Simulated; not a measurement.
Na2Si2O5, one structure, two calculations

Cell: a COD entry, its atoms then relaxed with PBE in this cell.

Space group I4_1/a:1 (No. 88); a = 11.8690, c = 7.1760 Å.

```csv
site,Wyckoff,site symmetry,x,y,z
Na,16f,1,0.3473,0.9102,0.8990
Si,16f,1,0.3764,0.2062,0.0737
O17,16f,1,0.3157,0.3290,0.0346
O25,16f,1,0.3608,0.1109,0.9194
O33,8d,-1,0.5000,0.2500,0.1250
```

One atom of each set is listed; the run and its k-mesh use a cell of 36 atoms with edges of 9.13, 9.13, 9.13 Å.

First run. Level of theory: DFT, PBE, plane waves and PAW, scalar-relativistic, 420 eV cutoff, Γ-centred 4×4×4 k-points, Fermi–Dirac smearing 0.02 eV.

| site | V_zz (10²¹ V/m²) | η |
| --- | --- | --- |
| Na | 0.97 | 0.38 |
| Si | -4.48 | 0.13 |
| O17 | -6.01 | 0.74 |
| O25 | 4.67 | 0.13 |
| O33 | 9.43 | 0.10 |

Second run. The same atoms and settings, except that the cutoff is 550 eV.

(1) Given the first result, estimate the second.

Results:

(1) 

| site | V_zz | η | change of V_zz |
| --- | --- | --- | --- |
| Na | 0.97 | 0.37 | 0.00 |
| Si | -4.48 | 0.13 | 0.00 |
| O17 | -6.03 | 0.74 | -0.02 |
| O25 | 4.68 | 0.13 | +0.01 |
| O33 | 9.45 | 0.10 | +0.02 |

No V_zz moves by more than 0.03.

At this cell the PBE pressure is 5 GPa, so with PBE the cell would grow if it were relaxed. The database positions were far from equilibrium, so the relaxed structure may not be the compound's real one.

Time and hardware: of two timed runs behind this (inputs of 36 atoms), the shorter took 3.3 min of wall time and the longer 8.7 min, on one thread of Arm Neoverse V1. Launch command: `dft run input.yaml --threads 1 --pin off --max-ram 3072MiB --backend cpu --events-out ev --progress --plain --runs-dir out`. The hosts were shared, so the times are rough. The program was a development build.
